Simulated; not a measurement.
Input and command of a plane-wave DFT calculation:

```yaml
crystal:
  lattice:
    - [-2.926539, 3.079436, 1.580396]
    - [2.926539, -3.079436, 1.580396]
    - [2.926539, 3.079436, -1.580396]
  atoms:
    - { symbol: In, position: [0.597661, 0.097661, 0.5] }
    - { symbol: Sb, position: [0.2413034427, 0.160243482, 0.0810599607] }
basis:
  ecutwfc: 420
kpoints:
  mp_grid: { grid: [10, 10, 10] }
hamiltonian:
  xc: pbesol
scf:
  occupations: { method: gaussian, width: 0.15 }
output:
  forces: true
  stress: true
  eigenvalues: true
```

```bash
dft run input.yaml --threads 1 --pin off --max-ram 2560MiB --backend cpu --events-out ev --progress --plain --runs-dir out
```

Processor: Intel(R) Xeon(R) Processor @ 2.50GHz (Skylake/Cascade Lake), 1 thread, on a host shared with other jobs.

Estimate time, memory and problem size.

About 51 s on 1 thread of Intel(R) Xeon(R) Processor @ 2.50GHz (Skylake/Cascade Lake), with other jobs on the host, peak memory 0.6 GiB. It solves 18 bands at 282 k points (the mesh reduced by the symmetry that the task leaves, which can be less than the crystal's) with about 1131 plane waves, in 7 SCF iterations.
